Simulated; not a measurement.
## Au on a Cd site in CdTe

Method: DFT PBE, scalar-relativistic, plane waves, PAW. Settings: 420 eV cutoff, 2×2×2 k-mesh, shifted by half a step, Gaussian smearing of 0.01 eV, collinear spin in charge 0 alone.

Host crystal, relaxed:

```
Cd Te
1.0
     0.00000    3.30963    3.30963
     3.30963    0.00000    3.30963
     3.30963    3.30963    0.00000
Cd Te
1 1
Cartesian
  0.0000 0.0000 0.0000
  4.9644 4.9644 4.9644
```

Supercell of 32 atoms, rows in host cell vectors: 1 1 -3; -3 1 1; 1 1 1. Atoms relax at the host's cell from a start displaced at random by 0.06 Å near the defect, so other minima may exist. The cell is small, so energies carry finite-size errors of tenths of an eV. The host's Kohn–Sham gap is 0.58 eV. Atoms are taken from and returned to the elements' standard states. Charged cells are corrected for image charges with the computed static dielectric tensor (mean 12.6) and aligned with the host's potential at far atoms (alignment terms reach 0.01 eV; the program doubts the alignment in some charges, where it is up to 0.01 eV). No band-filling term is added, and the Fermi level counts from the host's valence band top.

Spin-orbit coupling is left out, which matters for the bands and energies of heavy elements.

Defect: Au on a Cd site at (0.000, 0.000, 0.000) of the host cell.

What is the formation energy of the neutral defect?

1.60 eV.

Does the neutral defect carry a moment, and how do its surroundings relax?

It changes the cell's moment by 0.50 μB (a fraction, from partly filled bands). The nearest neighbours before are 4 Te at 2.87 Å; after relaxation the atoms near the site are 4 Te at 2.77 Å; the largest move is 0.10 Å.

Charges 0, -1 were computed. Which is stable where in the gap?

Among the charges computed the stable one is 0 at the valence band top, changing to -1 at 0.18 eV. In charge 0 the cell has partly filled bands: a level of the defect may be part filled, the carrier may sit in the host's bands, or levels may cross between the k points, so transitions that involve it are doubtful. Levels between neighbouring charges: (0/-1) 0.18 eV.

Cost: 3 runs of about 87 core-minutes in all, on Intel Xeon Processor @ 2.70GHz (shared hosts).